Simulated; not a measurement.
The system is MgRh.

```
Rh Mg
1.0
     3.09920    0.00000    0.00000
     0.00000    3.09920    0.00000
     0.00000    0.00000    3.09920
Rh Mg
1 1
Direct
  0.50000 0.50000 0.50000
  0.00000 0.00000 0.00000
```

Base run:

| Quantity | Value |
| --- | --- |
| Program | unnamed code |
| Functional | LDA |
| Potentials or basis | all-electron LAPW, scalar-relativistic |
| Cutoff | 228 eV (chosen from the basis error) |
| Basis error allowed | 0.001 eV/atom |
| k mesh | 9 × 9 × 9 |
| Occupations | gaussian, width 0.05 eV |
| Spin | no spin polarisation |

Its results: band gap on the k mesh none (metal or under the smearing width); pressure -6.4 GPa.

The run is repeated on the same cell with these changes: functional from LDA to PBE; occupations from gaussian, width 0.05 eV to gaussian, width 0.02 eV. What comes out?

Band gap on the k mesh none (metal or under the smearing width); pressure 2.6 GPa.

Wall time of the runs with 2 atoms in the input: LDA single point, 5.6 s; PBE single point, 5.7 s. They ran on one thread of Arm Neoverse V1. Each time covers all that its run computed. The hosts were shared with other jobs. The program was a development build.
